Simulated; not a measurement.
TaAl3:

```
CELL_PARAMETERS angstrom
-1.92060 1.92060 4.27010
1.92060 -1.92060 4.27010
1.92060 1.92060 -4.27010
ATOMIC_POSITIONS crystal
Ta 0.50000 0.50000 0.00000
Al 0.25000 0.75000 0.50000
Al 0.75000 0.25000 0.50000
Al 0.00000 0.00000 0.00000
```

```yaml
Program: an electronic-structure code
Task: single point
Functional: PBEsol
Potentials_or_basis: built-in PAW
Cutoff: "420 eV (not typed: the program's choice for these potentials)"
k_mesh: 10 × 10 × 10
Occupations: fermi-dirac, width 0.05 eV
Spin: no spin polarisation
```

On this cell: pressure -1.5 GPa; largest force under 0.003 eV/Å; band gap on the k mesh none (metal or under the smearing width).

The same run follows on a disturbed copy (atoms moved at random, drawn with an rms of 0.05 Å):

```
Ta Al
1.0
    -1.92060    1.92060    4.27010
     1.92060   -1.92060    4.27010
     1.92060    1.92060   -4.27010
Ta Al
1 3
Direct
  0.49611 0.48527 0.99469
  0.25362 0.74723 0.50287
  0.74485 0.26540 0.51479
  0.98607 0.99450 0.99078
```

Task: What does the disturbed cell give?

Result: The energy (extrapolated to zero smearing) moves by +13.1 meV/atom; pressure -1.1 GPa; largest force 0.731 eV/Å; band gap on the k mesh none (metal or under the smearing width).

Forces on the atoms (eV/Å):
```
Ta   0.505 -0.384  0.362
Al   0.279 -0.208 -0.310
Al  -0.629  0.170 -0.202
Al  -0.155  0.422  0.149
```

Stress tensor (GPa, compression positive):
```
-0.97 -0.25  0.57
-0.25 -1.00  0.19
 0.57  0.19 -1.29
```

Caveats: the PAW data sets come from PBE, with cores solved anew for the run's functional, which leaves a small shift of forces and pressure.

Run times: of two timed runs behind this (PBEsol single point; inputs of 4 atoms), the shorter took 3.4 s of wall time and the longer 23 s, on one thread of Intel Xeon at 2.3 GHz. Launch command: `dft run input.yaml --threads 1 --pin off --max-ram 3584MiB --backend cpu --events-out ev --progress --plain --runs-dir out`. The hosts were shared, and the program was a development build.
